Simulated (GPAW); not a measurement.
**BeTe: equation of state with PBE**

Crystal: BeTe.

```xyz
2
Lattice="0.0000 2.7700 2.7700 2.7700 0.0000 2.7700 2.7700 2.7700 0.0000" Properties=species:S:1:pos:R:3 pbc="T T T"
Te    4.1550    4.1550    4.1550
Be    0.0000    0.0000    0.0000
```

```json
{
 "Program": "GPAW 26.7.0",
 "Task": "equation of state",
 "Functional": "PBE",
 "Potentials or basis": "GPAW PAW data sets (gpaw-data 1.2.1)",
 "Cutoff": "800 eV",
 "Basis": "pw",
 "k mesh": "7 × 7 × 7",
 "Occupations": "fermi-dirac, width 0.05 eV",
 "Spin": "no spin polarisation",
 "Maxiter": "150",
 "Eos scales": "[0.94, 0.96, 0.98, 1.0, 1.02, 1.04, 1.06]"
}
```

```
Equilibrium volume : 22.75 Å³/atom (rough: see the caveat)
Bulk modulus       : 57 GPa (rough)
```

Energy against volume, from the lowest point:
| volume (Å³/atom) | energy (meV/atom) |
| --- | --- |
| 19.979 | 73.99 |
| 20.404 | 51.13 |
| 20.829 | 33.02 |
| 21.254 | 19.23 |
| 21.679 | 9.36 |
| 22.104 | 3.06 |
| 22.529 | 0.00 |

Run time: 41 s on 1 thread of Intel(R) Xeon(R) 6975P-C (Granite Rapids), with other jobs on the host, peak memory 0.29 GiB.

Caveat: the minimum lies near or beyond the end of the volumes run. Spin-orbit coupling is left out, which matters for the levels of Te.
